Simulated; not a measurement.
## CrAgO2: the effect of starting spin order

Crystal: CrAgO2.

```xyz
4
Lattice="1.4925 0.8617 6.1700 -1.4925 0.8617 6.1700 0.0000 -1.7234 6.1700" Properties=species:S:1:pos:R:3 pbc="T T T"
Ag    0.0000    0.0000    0.0000
Cr    0.0000    0.0000    9.2550
O     0.0000    0.0000   16.4387
O     0.0000    0.0000    2.0713
```

Alike in all runs:

```yaml
Program: an electronic-structure code
Task: single point
Functional: PBE
Potentials_or_basis: built-in PAW
Cutoff: "420 eV (not typed: the program's choice for these potentials)"
k_mesh: 10 × 10 × 10
Occupations: fermi-dirac, width 0.05 eV
```

Q: One run gave: energy over the lowest run 326.3 meV/atom; gap on the mesh none; pressure -2.8 GPa; largest force 0.41 eV/Å; final net moment 0.00 μB; final largest site moment 0.00 μB. Which starting spin order did it use?
A. spin off
B. random
C. fm

A: A.

```tsv
starting spin order	spin	starting moments	energy over the lowest run (meV/atom)	gap on the mesh (eV)	pressure (GPa)	largest force (eV/Å)	final net moment (μB)	final largest site moment (μB)
spin off	no spin polarisation	-	326.3	none	-2.8	0.41	0.00	0.00
fm	collinear spin, ferromagnetic start	[0.0, 3.0, 0.0, 0.0] μB	0.0	0.62	4.2	0.60	3.00	2.40
random	collinear spin, random start	[0.0, 3.58, 0.0, 0.0] μB	0.0	0.62	4.2	0.60	3.00	2.40
```

Caveats: a cell with one magnetic atom can't hold antiferromagnetic order, which such compounds often take (some runs); an odd number of electrons without spin polarisation forces a metal (some runs); a magnetic or distorted state may lie lower (some runs); semilocal functionals often make such compounds metallic where correlation or magnetic order opens a gap, which also shifts bond lengths (some runs).

A k mesh can miss the band edges.

A gap of «none» marks a metal or a gap under the smearing width.

Timing: 3 timed runs behind this (PBE single point; inputs of 4 atoms) took 8.1 to 27 s of wall time each, on 2 threads of AMD EPYC 7571. Launch command: `dft run input.yaml --threads 2 --pin off --max-ram 5632MiB --backend cpu --events-out ev --progress --plain --runs-dir out`. The hosts were shared with other jobs. The program was a development build.
